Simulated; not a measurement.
## SiC: a jump of Ag

These are results of DFT PBE, scalar-relativistic, plane waves, PAW, not measurements. Settings: 420 eV cutoff, 2×2×2 k-mesh, Gaussian smearing of 0.02 eV, no spin polarisation.

Host crystal, relaxed:

```
Si C
1.0
     3.09412    0.00000    0.00000
    -1.54706    2.67959    0.00000
     0.00000    0.00000   10.12934
Si C
4 4
Direct
  0.66667 0.33333 0.93784
  0.33333 0.66667 0.43784
  0.00000 0.00000 0.68790
  0.00000 0.00000 0.18790
  0.66667 0.33333 0.74981
  0.33333 0.66667 0.24981
  0.00000 0.00000 0.50045
  0.00000 0.00000 0.00045
```

In a supercell of 32 host sites with charge +1, interstitial Ag hops to an equivalent place, moving 1.15 Å between the relaxed ends. Climbing-image nudged elastic band at fixed cell with images 0 (start) to 6 (end), the path measured over all atoms, converged to 0.05 eV/Å; the order of the saddle wasn't checked, and the small cell leaves errors of about a tenth of an eV.

Supercell rows in host cell vectors: 0 -2 0; -2 0 0; 0 0 -1. Ag was set at (0.250, 0.625, 0.068) of the host cell.

At the relaxed start Ag has 1 C at 1.94 Å, 1 C at 2.08 Å, 1 Si at 2.14 Å, 1 Si at 2.44 Å, 1 Si at 2.45 Å.

(1) How high is the barrier, and where does the atom pass?

Results:

(1) 0.14 eV at image 3, where Ag has 1 C at 1.94 Å, 1 Si at 2.12 Å, 2 C at 2.28 Å, 1 Si at 2.35 Å.

A run of the PBE path search behind this (33 atoms in its input) needed 88 s of wall time on 4 threads of AMD EPYC 9R45 (Zen 5), with a peak memory of 2.3 GiB. Launch command: `dft run input.yaml --threads 4 --pin off --max-ram 8192MiB --backend cpu --events-out ev --progress --plain --runs-dir out`. The machine was shared, and the program was a development build.
